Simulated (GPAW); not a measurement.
A run of GPAW 26.7.0 is set up as follows.

The input run.py:

```python
from ase.filters import FrechetCellFilter
from ase.io import write
from ase.optimize import LBFGS
from ase.spacegroup import crystal
from ase.units import GPa
from gpaw import GPAW, PW

# Ta 1a
# S 2d
atoms = crystal(['Ta', 'S'],
                basis=[[0.0, 0.0, 0.0],
                       [0.6666666667, 0.3333333333, 0.75]],
                spacegroup=164, setting=1,  # P-3m1
                cellpar=[3.35, 3.35, 5.86, 90.0, 90.0, 120.0],
                primitive_cell=True)

calc = GPAW(mode=PW(600),
            xc='MGGA_X_TASK+LDA_C_PW',
            kpts={'size': (7, 7, 4), 'gamma': True},
            occupations={'name': 'fermi-dirac', 'width': 0.05},
            nbands=25,
            convergence={'density': 1e-06, 'energy': 1e-06, 'eigenstates': 1e-10},
            maxiter=150,
            txt='gpaw.txt')
atoms.calc = calc
opt = LBFGS(FrechetCellFilter(atoms, scalar_pressure=10 * GPa), trajectory='relax.traj', logfile='-')
done = opt.run(fmax=0.02, steps=60)
calc.write('gs.gpw')
write('result.traj', atoms)
print('Converged:', done)
print('Cell:', atoms.cell.cellpar().round(4))
print('Volume:', round(atoms.get_volume(), 4))
print(atoms.get_scaled_positions().round(5))
```

Potentials or basis: GPAW PAW data sets (gpaw-data 1.2.1), pw.

Launch:

```sh
$ OMP_NUM_THREADS=1 python run.py
```

Predict the relaxed volume.

19.04 Å³/atom.

Estimate the relaxed cell.

a = 3.354 Å, b = 3.354 Å, c = 5.864 Å, α = 90.00°, β = 90.00°, γ = 120.00°.

Estimate the space group after relaxing (to 0.05 Å).

P-3m1 (No. 164).

Step by step:
| step | energy change (eV) | largest force (eV/Å) | pressure (GPa) | volume (Å³) |
| --- | --- | --- | --- | --- |
| 1 | 0.0000 | 0.8937 | 14.86 | 56.95 |
| 2 | -0.0584 | 0.5024 | 12.23 | 57.42 |
| 3 | -0.1003 | 0.0743 | 9.50 | 57.89 |
| 4 | -0.0987 | 0.0504 | 9.43 | 57.86 |
| 5 | -0.0803 | 0.0235 | 9.51 | 57.54 |
| 6 | -0.0698 | 0.0149 | 9.78 | 57.37 |
| 7 | -0.0646 | 0.0049 | 9.99 | 57.28 |
| 8 | -0.0628 | 0.0134 | 10.06 | 57.25 |
| 9 | -0.0587 | 0.0268 | 10.17 | 57.19 |
| 10 | -0.0553 | 0.0266 | 10.18 | 57.13 |
| 11 | -0.0543 | 0.0127 | 10.09 | 57.12 |

Caveat: the real-space grid changes only in steps as the cell moves; the PAW data sets were made with another functional, which shifts forces and pressure a little. Spin-orbit coupling is left out, which matters for the levels of Ta.

The TASK cell relaxation behind this (3 atoms in its input) took 16 min of wall time on one thread of Arm Neoverse V2. The host was shared, so the time is rough.
